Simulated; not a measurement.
# MoS2: a single-point run

Wanted: a converged single-point run for MoS2, and a check of what comes out. The structure is shown as the input types it.

The COD entry's cell or inner coordinates are ideal or old and differ from later refinements, so a difference from it is no clean test against experiment.

Program: an electronic-structure code. Level of theory: density functional or hybrid calculation with the settings of its input, plane waves (as first typed). These are calculated values, not measurements.

4 further runs of the same task are left out: 2 for a known fault of the program, 2 that didn't finish.

## Step 1: The starting structure

It takes space group R-3m (No. 166, trigonal). The conventional cell has a = 3.193 Å, b = 3.193 Å, c = 18.231 Å, α = 90.00°, β = 90.00°, γ = 120.00°. Mo (site symmetry -3m) has 6 S at 2.42 Å as nearest neighbours. S (site symmetry 3m) has 3 Mo at 2.42 Å as nearest neighbours.

As a file:

```
CELL_PARAMETERS angstrom
1.59655 0.92177 6.07692
-1.59655 0.92177 6.07692
0.00000 -1.84353 6.07692
ATOMIC_POSITIONS crystal
Mo 0.00000 0.00000 0.00000
S 0.75258 0.75258 0.75258
S 0.24742 0.24742 0.24742
```

## Step 2: Running it

Input file input.yaml:

```yaml
crystal:
  lattice:
    - [1.5965478212, 0.9217673143, 6.0769183289]
    - [-1.5965478212, 0.9217673143, 6.0769183289]
    - [0.0, -1.8435346286, 6.0769183289]
  atoms:
    - { symbol: Mo, position: [0.0, 0.0, 0.0] }
    - { symbol: S, position: [0.7525775323, 0.7525775323, 0.7525775323] }
    - { symbol: S, position: [0.2474224677, 0.2474224677, 0.2474224677] }
kpoints:
  mp_grid: { grid: [6, 6, 6] }
hamiltonian:
  xc: pbesol
scf:
  occupations: { method: fermi_dirac, width: 0.02 }
  n_extra_bands: 4
  convergence: { dr2_threshold: 1.0 }
  max_iter: 64
output:
  forces: true
  stress: true
  eigenvalues: true
```

The run is started by

```sh
dft run input.yaml --threads 4 --pin off --max-ram 3686MiB --backend cpu --events-out ev --progress --plain --runs-dir out
```

Q: Will this input give a usable result? If not, why, and what should change?

The run converged and reported no error, with warnings (force scf threshold loose, stress scf threshold loose). Its log warns: «scf.convergence.dr2_threshold = 1e0 eV is looser than this run's default, which is 1e-7 eV or tighter. The error in the forces grows as the threshold's square root ...»

The threshold asked is loose, but the program put off the close and ended at dr2 = 3.3e-7, so little accuracy was lost here.

To check: delete scf.convergence.dr2_threshold (the default then holds).

Of two timed runs behind this (inputs of 3 atoms), the shorter took 1.1 s of wall time and the longer 1.4 s, on 4 threads of Arm Neoverse N1. Of these: PBEsol single point, 1.4 s. The hosts were shared, and the program was a development build.
